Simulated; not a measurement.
The cell is NaOH (Cmcm) from a database structure; cell and atoms were relaxed with r2SCAN+rVV10. Space group Cmcm (No. 63), orthorhombic; a = 3.367 Å, b = 10.852 Å, c = 3.356 Å in the conventional setting, 10.22 Å³ an atom. Na is surrounded by 5 O at 2.28–2.40 Å; H is surrounded by 1 O at 0.96 Å; O is surrounded by 1 H at 0.96 Å and 5 Na at 2.28–2.40 Å.

```yaml
crystal:
  lattice:
    - [1.68374, -5.42595, 0.00000]
    - [1.68374, 5.42595, 0.00000]
    - [0.00000, 0.00000, 3.35578]
  atoms:
    - { symbol: Na, position: [0.34031, 0.65969, 0.25000] }
    - { symbol: Na, position: [0.65969, 0.34031, 0.75000] }
    - { symbol: H, position: [0.04170, 0.95830, 0.25000] }
    - { symbol: H, position: [0.95830, 0.04170, 0.75000] }
    - { symbol: O, position: [0.86961, 0.13039, 0.75000] }
    - { symbol: O, position: [0.13039, 0.86961, 0.25000] }
```

The questions ask for values computed with an electronic-structure code on this geometry. No spin polarisation and no zero-point or thermal motion.

Task: Is there a gap with r2SCAN, and of what kind?

Result: The r2SCAN gap is direct at Γ: 3.79 eV.

Task: What does PBE give for the gap (8×8×8 mesh)?

Result: With PBE the gap is 3.19 eV and direct, at Γ. The gap differs by -0.60 eV from r2SCAN's.

Task: Estimate the gap with r2SCAN0 on 4×4×4.

Result: With r2SCAN0 the gap is 6.02 eV and direct, at Γ. The gap differs by +2.23 eV from r2SCAN's.

Task: Roughly how does the cost of the DDH-PBE0 run (4×4×4) compare with r2SCAN's (8×8×8)?

Result: About 8 times as much (3 core-minutes against 21 core-seconds, on 4 threads of AMD EPYC 7R43 64-Core Processor (Zen 3), on a shared host).

The meshes of the hybrids are coarse, so their gaps aren't converged to the digits shown.
